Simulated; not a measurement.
**CoO: stiffness from a series of strains**

```
CELL_PARAMETERS angstrom
0.00000 2.13150 2.13150
2.13150 0.00000 2.13150
2.13150 2.13150 0.00000
ATOMIC_POSITIONS crystal
Co 0.00000 0.00000 0.00000
O 0.50000 0.50000 0.50000
```

Atoms are numbered in the order listed.

The cell comes from COD entry 1533087, which wasn't checked; take it as a given geometry.

Semilocal functionals without U often leave such compounds metallic or with too small a gap, and the real magnetic order may differ.

Other magnetic orders may lie lower; this is the state that the run reached.

Method: DFT, PBEsol, all-electron LAPW, scalar-relativistic.

Sampling and basis: a Γ-centred 16×16×16 k mesh, Fermi–Dirac smearing of 0.05 eV, basis error target 0.5 meV/atom, spin-polarised from start moments Co1 2 μB.

The strain is applied along the Cartesian axes of the cell as listed (the other components stay zero). Fractional coordinates are held (clamped ions).

σ is the change of stress from the unstrained cell, whose pressure is -10.76 GPa (positive in compression); in σ tension is positive, so slopes are stress–strain coefficients at that pressure. In a metal the k mesh adds noise.

Only quantities that a quadratic follows smoothly over the whole series are listed; rougher ones are left out.

```tsv
εzz	σzz (GPa)	σxx (GPa)
-0.0300	-5.40	-4.49
-0.0200	-3.49	-2.97
0.0000	0.00	0.00
0.0100	1.62	1.43
0.0200	3.11	2.81
0.0300	4.43	4.12
```

Fit the series and read off the stiffness at zero strain.

Least-squares fits y = p0 + p1 x + p2 x² to the rows give σzz (GPa): p1 = 164, p2 = -560; σxx (GPa): p1 = 144, p2 = -210. So C11 = 164 GPa and C12 = 144 GPa, which gives B = (C11 + 2 C12)/3 = 151 GPa.

One run, at εzz = -0.0100, is withheld. Predict its row.

The fits give -1.68, -1.45; the run gave -1.71, -1.48.

Timing: 7 timed runs behind this (inputs of 2 atoms) took 2 to 2.9 min of wall time each (median 2.6 min), on one thread of Arm Neoverse N1 or Intel Xeon Platinum 8488C (Sapphire Rapids). Launch command: `dft run input.yaml --threads 1 --pin off --max-ram 3072MiB --backend cpu --events-out ev --progress --plain --runs-dir out`. The hosts were shared, so the times are rough. The program was a development build.
